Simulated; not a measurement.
# LDA, PBE, PBEsol and r²SCAN on LaSe

```yaml
crystal:
  lattice:
    - [0.00000, 3.02400, 3.02400]
    - [3.02400, 0.00000, 3.02400]
    - [3.02400, 3.02400, 0.00000]
  atoms:
    - { symbol: La, position: [0.00000, 0.00000, 0.00000] }
    - { symbol: Se, position: [0.50000, 0.50000, 0.50000] }
```

Atom numbers follow the list: La1, Se2.

The cell is COD entry 1537354, as deposited and not checked against the literature; nothing was relaxed.

No spin–orbit coupling, which matters for the heavy atoms here.

One fixed cell is solved with several functionals by PAW with the default files, scalar-relativistically. A positive pressure means that the functional wants a larger cell.

The PAW files were made with PBE; their cores are remade for each functional.

Sampling and basis: a Γ-centred 7×7×7 k mesh, Fermi–Dirac smearing of 0.02 eV, cutoff 420 eV, no spin polarisation.

Cutoffs: PBE 420 eV, LDA 420 eV, PBEsol 420 eV, r²SCAN 500 eV.

```
setting  P (GPa)  lowest level at Γ above −25 eV, from the valence-band top or, without a gap, the Fermi level (eV)
    PBE     2.15                                                                                             -16.92
    LDA    -2.67                                                                                             -16.84
 PBEsol    -1.02                                                                                             -16.84
 r²SCAN     2.29                                                                                             -17.85
```

Timing: 4 timed runs behind this (inputs of 2 atoms) took 4 to 24 s of wall time each, on one thread (processor not recorded). Launch command of the longest: `dft run input.yaml --threads 1 --pin off --max-ram 2048MiB --backend cpu --events-out ev --progress --plain --runs-dir out`. The program was a development build.
